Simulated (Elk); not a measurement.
**Pb: equation of state with LDA**

The system is Pb.

```xyz
1
Lattice="-1.9797 1.9797 1.9797 1.9797 -1.9797 1.9797 1.9797 1.9797 -1.9797" Properties=species:S:1:pos:R:3 pbc="T T T"
Pb    0.0000    0.0000    0.0000
```

This isn't the form of Pb at room conditions, which is fcc.

```json
{"Program": "Elk 11.2.3 (patched build)", "Task": "equation of state", "Functional": "LDA", "Potentials or basis": "APW+lo converged", "rgkmax": "10", "k mesh": "9 × 9 × 9", "Occupations": "fermi-dirac, width 0.05 eV", "Spin": "no spin polarisation"}
```

* Equilibrium volume: 28.75 Å³/atom (rough: see the caveat)
* Bulk modulus: 55 GPa (rough)

Energy against volume, from the lowest point:
```csv
volume (Å³/atom),energy (meV/atom)
29.172,0.00
29.792,4.85
30.413,13.40
31.034,24.92
31.654,39.09
32.275,55.56
32.896,73.95
```

All runs of the series together: 100 s on 2 threads of Arm Neoverse V1, with other jobs on the host.

Caveat: the minimum lies near or beyond the end of the volumes run. Spin-orbit coupling is left out, which matters for the levels of Pb.
